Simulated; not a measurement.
## Notes on ScCuO2

```yaml
crystal:
  lattice:
    - [3.25464, 0.00000, 0.00000]
    - [-1.62732, 2.81860, 0.00000]
    - [0.00000, 0.00000, 11.43110]
  atoms:
    - { symbol: Sc, position: [0.00000, 0.00000, 0.00000] }
    - { symbol: Sc, position: [0.00000, 0.00000, 0.50000] }
    - { symbol: O, position: [0.33330, 0.66670, 0.08940] }
    - { symbol: O, position: [0.66660, 0.33330, 0.58940] }
    - { symbol: O, position: [0.33330, 0.66670, 0.41060] }
    - { symbol: O, position: [0.66670, 0.33340, 0.91060] }
    - { symbol: Cu, position: [0.33330, 0.66670, 0.25000] }
    - { symbol: Cu, position: [0.66660, 0.33330, 0.75000] }
```

Single point with r2SCAN, with U_eff = 2.59 eV on Cu d (all-electron-ortho-atomic projectors), no spin polarisation. Cutoff 500 eV, PAW datasets, 9×9×3 Γ-centred k mesh, gaussian filling (width 0.024 eV).

(1) Which orbitals make up the band edges?

(2) Give the Bader charges.

(3) Is the cell too large or too small?

(4) Metal or insulator? Give the gap.

(5) Where is the largest force?

Origin: a database entry at a rescaled volume.

## Answers

(1) Within 0.7 eV of the edges, the states project mainly on Cu d (63 %) and O p (22 %) below the gap and on Sc d (52 %) and Cu s (15 %) above it.

(2) Bader charges in e: Sc +2.11, Cu +0.57, O -1.34. In the mean Sc gives up most and O takes most.

(3) The pressure is -3.7 GPa (compression positive), so with the atoms held at these fractions the cell would first shrink. The principal stresses -4.3, -4.3, -2.4 GPa differ, so its shape would change too.

(4) The gap is 2.98 eV, indirect (the least direct gap found is 3.02 eV).

(5) The largest is on O3 (and as large on other atoms): 0.26 eV/Å, components (0.00, 0.00, -0.26). It makes 180° with the line to a nearest neighbour, Cu7 at 1.84 Å, pointing away from it.

The run behind this (8 atoms in its input) needed 88 s of wall time on one thread (processor not recorded). The program was a development build.
